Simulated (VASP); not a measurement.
ThP:

```
Th P
1.0
     0.00000    2.91200    2.91200
     2.91200    0.00000    2.91200
     2.91200    2.91200    0.00000
Th P
1 1
Direct
  0.48625 0.50304 0.51146
  0.01923 0.99334 0.98492
```

The cell isn't the ideal one: atoms moved at random, drawn with an rms of 0.1 Å.

| Quantity | Value |
| --- | --- |
| Program | VASP 6.6.1 |
| Task | relaxation of the atoms |
| Functional | r2SCAN |
| Potentials or basis | VASP PAW PBE potentials, release 64 (Th, P) |
| Cutoff | 520 eV |
| k mesh | 6 × 6 × 6 |
| Occupations | gaussian, width 0.05 eV |
| Spin | no spin polarisation |

At the start: pressure 3.3 GPa; volume 24.69 Å³/atom.

Where does the relaxation end?

Over 3 steps the energy falls by 34.2 meV/atom; space group Fm-3m (No. 225, to 0.05 Å).

The path:
```csv
step,energy change (eV),largest force (eV/Å),pressure (GPa)
1,0.0000,1.0788,3.26
2,-0.0293,0.8156,2.99
3,-0.0684,0.0049,2.65
```

Final structure:
```xyz
2
Lattice="0.0000 2.9120 2.9120 2.9120 0.0000 2.9120 2.9120 2.9120 0.0000" Properties=species:S:1:pos:R:3 pbc="T T T"
Th    2.9016    2.9146    2.9145
P    -0.0107    0.0028    0.0030
```

Caveat: the PAW data sets were made with another functional, which shifts forces and pressure a little.

Run time: the r2SCAN relaxation behind this (2 atoms in its input) took 4 min on one MPI rank of Intel Xeon 6975P-C (Granite Rapids). The host was shared, so the time is rough.
